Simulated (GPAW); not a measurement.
# PrO (Fm-3m) in GPAW: notebook, part 2 of 2

GPAW 26.7.0. Earlier steps stand in the parts before.

## 3. Relaxation of cell and atoms, PBE, collinear spin, ferromagnetic start

run.py

```python
from ase.filters import FrechetCellFilter
from ase.io import read, write
from ase.optimize import BFGS
from gpaw import GPAW, PW

atoms = read('POSCAR')
atoms.set_initial_magnetic_moments([2.0, 0.0])

calc = GPAW(mode=PW(800),
            xc='PBE',
            kpts={'size': (7, 7, 7), 'gamma': True},
            occupations={'name': 'fermi-dirac', 'width': 0.05},
            nbands=22,
            convergence={'density': 1e-05, 'forces': 0.0001},
            maxiter=150,
            txt='gpaw.txt')
atoms.calc = calc
opt = BFGS(FrechetCellFilter(atoms), trajectory='relax.traj', logfile='-')
done = opt.run(fmax=0.02, steps=60)
calc.write('gs.gpw')
write('result.traj', atoms)
print('Converged:', done)
print('Cell:', atoms.cell.cellpar().round(4))
print('Volume:', round(atoms.get_volume(), 4))
print(atoms.get_scaled_positions().round(5))
```

POSCAR

```
PrO
1.0
    0.0000000000      2.5393665511      2.5393665511
    2.5393665511      0.0000000000      2.5393665511
    2.5393665511      2.5393665511      0.0000000000
Pr O
1 1
Direct
    0.0000000000      0.0000000000      0.0000000000
    0.5000000000      0.5000000000      0.5000000000
```

Potentials or basis: GPAW PAW data sets (gpaw-data 1.2.1), pw.

Launch:

```bash
> OMP_NUM_THREADS=1 python run.py
```

gpaw.txt:

```text
__  _  _
 | _ |_)|_||  |
 |__||  | ||/\| - 26.7.0

Input parameters:
  mode=PW(ecut=800.0),
  convergence={'density': 1e-05, 'forces': 0.0001},
  kpts=MonkhorstPack(size=(7, 7, 7), gamma=True),
  maxiter=150,
  nbands=22,
  occupations=Occupations(name='fermi-dirac', width=0.05),
  xc=XC(name='PBE')

Diagonalizing LCAO Hamiltonian
Converting LCAO to pw mode

               O

       Pr

Atoms  # Å, Bohr magnetons
|   | symbol |        x |        y |        z |    initial magnetic moments |
|---|--------|----------|----------|----------|-----------------------------|
| 0 |     Pr | 0.000000 | 0.000000 | 0.000000 | ( 0.0000,  0.0000,  2.0000) |
| 1 |      O | 2.539367 | 2.539367 | 2.539367 | ( 0.0000,  0.0000,  0.0000) |

Unit cell  # Å
| periodic |        x |        y |        z |  lengths |    angles |
|----------|----------|----------|----------|----------|-----------|
|      yes | 0.000000 | 2.539367 | 2.539367 | 3.591207 | 60.000000 |
|      yes | 2.539367 | 0.000000 | 2.539367 | 3.591207 | 60.000000 |
|      yes | 2.539367 | 2.539367 | 0.000000 | 3.591207 | 60.000000 |

Number of symmetries: 48
Symmetry operations  # r_c * U_cc + t_c -> r_c
|    | kind |            matrix            |
|----|------|------------------------------|
|  0 |  σ   |  1, 0, 0,  1, 0,-1,  1,-1, 0 |
|  1 |  C2  |  1, 0, 0,  1,-1, 0,  1, 0,-1 |
|  2 |  E   |  1, 0, 0,  0, 1, 0,  0, 0, 1 |
|  3 |  σ   |  1, 0, 0,  0, 0, 1,  0, 1, 0 |
|  4 |  C4  |  1, 0,-1,  1, 0, 0,  1,-1, 0 |
|  5 |  S6  |  1, 0,-1,  1,-1, 0,  1, 0, 0 |
|  6 |  σ   |  1, 0,-1,  0, 1,-1,  0, 0,-1 |
|  7 |  C3  |  1, 0,-1,  0, 0,-1,  0, 1,-1 |
|  8 |  S6  |  1,-1, 0,  1, 0, 0,  1, 0,-1 |
|  9 |  C4  |  1,-1, 0,  1, 0,-1,  1, 0, 0 |
| 10 |  C3  |  1,-1, 0,  0,-1, 1,  0,-1, 0 |
| 11 |  σ   |  1,-1, 0,  0,-1, 0,  0,-1, 1 |
| 12 |  σ   |  0, 1, 0,  1, 0, 0,  0, 0, 1 |
| 13 |  C4  |  0, 1, 0,  0, 1,-1, -1, 1, 0 |
[... 235 lines left out ...]
|         14 |        13.291 |     0.000 |        14.491 |     0.000 |
|         15 |        13.291 |     0.000 |        14.491 |     0.000 |
|        ... |               |           |               |           |
|         21 |        21.658 |     0.000 |        22.730 |     0.000 |

No gap
No difference between direct/indirect transitions

Stress tensor  # eV/Ang^3
|        x |         y |         z |
|----------|-----------|-----------|
| 0.029541 |  0.000000 |  0.000000 |
| 0.000000 |  0.029541 | -0.000000 |
| 0.000000 | -0.000000 |  0.029541 |

Forces  # eV/Ang
|       x |        y |        z |
|---------|----------|----------|
| 0.00000 | -0.00000 | -0.00000 |  # Pr   0
| 0.00000 | -0.00000 |  0.00000 |  # O    1

Interpolating wave functions to new cell

               O

       Pr

Atoms  # Å, Bohr magnetons
|   | symbol |        x |         y |         z |    initial magnetic moments |
|---|--------|----------|-----------|-----------|-----------------------------|
| 0 |     Pr | 0.000000 | -0.000000 | -0.000000 | ( 0.0000,  0.0000,  2.0811) |
| 1 |      O | 2.530608 |  2.530608 |  2.530608 | ( 0.0000,  0.0000, -0.0491) |

Unit cell  # Å
| periodic |        x |        y |        z |  lengths |    angles |
|----------|----------|----------|----------|----------|-----------|
|      yes | 0.000000 | 2.530608 | 2.530608 | 3.578820 | 60.000000 |
|      yes | 2.530608 | 0.000000 | 2.530608 | 3.578820 | 60.000000 |
|      yes | 2.530608 | 2.530608 | 0.000000 | 3.578820 | 60.000000 |

Number of symmetries: 48
Symmetry operations  # r_c * U_cc + t_c -> r_c
|    | kind |            matrix            |
|----|------|------------------------------|
|  0 |  σ   |  1, 0, 0,  1, 0,-1,  1,-1, 0 |
|  1 |  C2  |  1, 0, 0,  1,-1, 0,  1, 0,-1 |
|  2 |  E   |  1, 0, 0,  0, 1, 0,  0, 0, 1 |
|  3 |  σ   |  1, 0, 0,  0, 0, 1,  0, 1, 0 |
|  4 |  C4  |  1, 0,-1,  1, 0, 0,  1,-1, 0 |
|  5 |  S6  |  1, 0,-1,  1,-1, 0,  1, 0, 0 |
|  6 |  σ   |  1, 0,-1,  0, 1,-1,  0, 0,-1 |
|  7 |  C3  |  1, 0,-1,  0, 0,-1,  0, 1,-1 |
|  8 |  S6  |  1,-1, 0,  1, 0, 0,  1, 0,-1 |
|  9 |  C4  |  1,-1, 0,  1, 0,-1,  1, 0, 0 |
| 10 |  C3  |  1,-1, 0,  0,-1, 1,  0,-1, 0 |
| 11 |  σ   |  1,-1, 0,  0,-1, 0,  0,-1, 1 |
| 12 |  σ   |  0, 1, 0,  1, 0, 0,  0, 0, 1 |
| 13 |  C4  |  0, 1, 0,  0, 1,-1, -1, 1, 0 |
[... 229 lines left out ...]
|         14 |        13.441 |     0.000 |        14.623 |     0.000 |
|         15 |        13.441 |     0.000 |        14.623 |     0.000 |
|        ... |               |           |               |           |
|         21 |        21.855 |     0.000 |        22.902 |     0.000 |

No gap
No difference between direct/indirect transitions

Stress tensor  # eV/Ang^3
|        x |         y |         z |
|----------|-----------|-----------|
| 0.023182 |  0.000000 |  0.000000 |
| 0.000000 |  0.023182 | -0.000000 |
| 0.000000 | -0.000000 |  0.023182 |

Forces  # eV/Ang
|        x |        y |       z |
|----------|----------|---------|
|  0.00000 | -0.00000 | 0.00000 |  # Pr   0
| -0.00000 |  0.00000 | 0.00000 |  # O    1

Interpolating wave functions to new cell

               O

       Pr

Atoms  # Å, Bohr magnetons
|   | symbol |        x |        y |         z |    initial magnetic moments |
|---|--------|----------|----------|-----------|-----------------------------|
| 0 |     Pr | 0.000000 | 0.000000 | -0.000000 | ( 0.0000,  0.0000,  2.0650) |
| 1 |      O | 2.500383 | 2.500383 |  2.500383 | ( 0.0000,  0.0000, -0.0486) |

Unit cell  # Å
| periodic |         x |        y |         z |  lengths |    angles |
|----------|-----------|----------|-----------|----------|-----------|
|      yes | -0.000000 | 2.500383 |  2.500383 | 3.536075 | 60.000000 |
|      yes |  2.500383 | 0.000000 |  2.500383 | 3.536075 | 60.000000 |
|      yes |  2.500383 | 2.500383 | -0.000000 | 3.536075 | 60.000000 |

Number of symmetries: 48
Symmetry operations  # r_c * U_cc + t_c -> r_c
|    | kind |            matrix            |
|----|------|------------------------------|
|  0 |  σ   |  1, 0, 0,  1, 0,-1,  1,-1, 0 |
|  1 |  C2  |  1, 0, 0,  1,-1, 0,  1, 0,-1 |
|  2 |  E   |  1, 0, 0,  0, 1, 0,  0, 0, 1 |
|  3 |  σ   |  1, 0, 0,  0, 0, 1,  0, 1, 0 |
|  4 |  C4  |  1, 0,-1,  1, 0, 0,  1,-1, 0 |
|  5 |  S6  |  1, 0,-1,  1,-1, 0,  1, 0, 0 |
|  6 |  σ   |  1, 0,-1,  0, 1,-1,  0, 0,-1 |
|  7 |  C3  |  1, 0,-1,  0, 0,-1,  0, 1,-1 |
|  8 |  S6  |  1,-1, 0,  1, 0, 0,  1, 0,-1 |
|  9 |  C4  |  1,-1, 0,  1, 0,-1,  1, 0, 0 |
| 10 |  C3  |  1,-1, 0,  0,-1, 1,  0,-1, 0 |
| 11 |  σ   |  1,-1, 0,  0,-1, 0,  0,-1, 1 |
| 12 |  σ   |  0, 1, 0,  1, 0, 0,  0, 0, 1 |
| 13 |  C4  |  0, 1, 0,  0, 1,-1, -1, 1, 0 |
[... 231 lines left out ...]
|         14 |        13.991 |     0.000 |        15.119 |     0.000 |
|         15 |        13.991 |     0.000 |        15.119 |     0.000 |
|        ... |               |           |               |           |
|         21 |        22.539 |     0.000 |        23.540 |     0.000 |

No gap
No difference between direct/indirect transitions

Stress tensor  # eV/Ang^3
|         x |         y |         z |
|-----------|-----------|-----------|
| -0.002546 | -0.000000 | -0.000000 |
| -0.000000 | -0.002546 |  0.000000 |
| -0.000000 |  0.000000 | -0.002546 |

Forces  # eV/Ang
|        x |        y |        z |
|----------|----------|----------|
| -0.00000 | -0.00000 | -0.00000 |  # Pr   0
|  0.00000 | -0.00000 | -0.00000 |  # O    1

Interpolating wave functions to new cell

               O

       Pr

Atoms  # Å, Bohr magnetons
|   | symbol |         x |        y |         z |    initial magnetic moments |
|---|--------|-----------|----------|-----------|-----------------------------|
| 0 |     Pr | -0.000000 | 0.000000 | -0.000000 | ( 0.0000,  0.0000,  2.0224) |
| 1 |      O |  2.503262 | 2.503262 |  2.503262 | ( 0.0000,  0.0000, -0.0477) |

Unit cell  # Å
| periodic |         x |         y |         z |  lengths |    angles |
|----------|-----------|-----------|-----------|----------|-----------|
|      yes | -0.000000 |  2.503262 |  2.503262 | 3.540147 | 60.000000 |
|      yes |  2.503262 | -0.000000 |  2.503262 | 3.540147 | 60.000000 |
|      yes |  2.503262 |  2.503262 | -0.000000 | 3.540147 | 60.000000 |

Number of symmetries: 48
Symmetry operations  # r_c * U_cc + t_c -> r_c
|    | kind |            matrix            |
|----|------|------------------------------|
|  0 |  σ   |  1, 0, 0,  1, 0,-1,  1,-1, 0 |
|  1 |  C2  |  1, 0, 0,  1,-1, 0,  1, 0,-1 |
|  2 |  E   |  1, 0, 0,  0, 1, 0,  0, 0, 1 |
|  3 |  σ   |  1, 0, 0,  0, 0, 1,  0, 1, 0 |
|  4 |  C4  |  1, 0,-1,  1, 0, 0,  1,-1, 0 |
|  5 |  S6  |  1, 0,-1,  1,-1, 0,  1, 0, 0 |
|  6 |  σ   |  1, 0,-1,  0, 1,-1,  0, 0,-1 |
|  7 |  C3  |  1, 0,-1,  0, 0,-1,  0, 1,-1 |
|  8 |  S6  |  1,-1, 0,  1, 0, 0,  1, 0,-1 |
|  9 |  C4  |  1,-1, 0,  1, 0,-1,  1, 0, 0 |
| 10 |  C3  |  1,-1, 0,  0,-1, 1,  0,-1, 0 |
| 11 |  σ   |  1,-1, 0,  0,-1, 0,  0,-1, 1 |
| 12 |  σ   |  0, 1, 0,  1, 0, 0,  0, 0, 1 |
| 13 |  C4  |  0, 1, 0,  0, 1,-1, -1, 1, 0 |
[... 229 lines left out ...]
|         14 |        13.937 |     0.000 |        15.069 |     0.000 |
|         15 |        13.937 |     0.000 |        15.069 |     0.000 |
|        ... |               |           |               |           |
|         21 |        22.473 |     0.000 |        23.476 |     0.000 |

No gap
No difference between direct/indirect transitions

Stress tensor  # eV/Ang^3
|         x |         y |         z |
|-----------|-----------|-----------|
|  0.000179 | -0.000000 | -0.000000 |
| -0.000000 |  0.000179 |  0.000000 |
| -0.000000 |  0.000000 |  0.000179 |

Forces  # eV/Ang
|        x |        y |        z |
|----------|----------|----------|
|  0.00000 | -0.00000 | -0.00000 |  # Pr   0
| -0.00000 |  0.00000 |  0.00000 |  # O    1

# Writing to gs.gpw (mode='')
```

Wall time 3 min (1 thread of Arm Neoverse V1, shared host); peak memory 0.34 GiB.

What came out:

```
Free energy                            : -16.0658 eV
Relaxed volume                         : 15.69 Å³/atom
Relaxed cell                           : a = 3.540 Å, b = 3.540 Å, c = 3.540 Å, α = 60.00°, β = 60.00°, γ = 60.00°
Space group after relaxing (to 0.05 Å) : Fm-3m (No. 225)
Energy gained by relaxing              : 12.1 meV/atom
Ionic steps                            : 4
Pressure after relaxing                : 0.0 GPa
Band gap on the k mesh                 : none (metal or under the smearing width)
Net moment                             : 2.32 μB per cell
Site moments                           : Pr +2.03; O -0.05 μB
```

Step by step:
```
step  energy change (eV)  largest force (eV/Å)  pressure (GPa)  volume (Å³)
   1              0.0000                0.0000           -4.73        32.75
   2             -0.0095                0.0000           -3.71        32.41
   3             -0.0242                0.0000            0.41        31.26
   4             -0.0242                0.0000           -0.03        31.37
```

Final structure:
```xyz
2
Lattice="0.0000 2.5033 2.5033 2.5033 0.0000 2.5033 2.5033 2.5033 0.0000" Properties=species:S:1:pos:R:3 pbc="T T T"
Pr    0.0000    0.0000    0.0000
O     2.5033    2.5033    2.5033
```

Caveat: one-centre terms of the f shell are cut off; the magnetic or orbital state may not be the lowest; each step starts from the last one's moments, so a moment once lost doesn't come back; the real-space grid changes only in steps as the cell moves; spin-orbit coupling is left out, which moves the levels of the heavy elements; without U or exact exchange the f levels are misplaced, which can close gaps and shift moments and volumes.
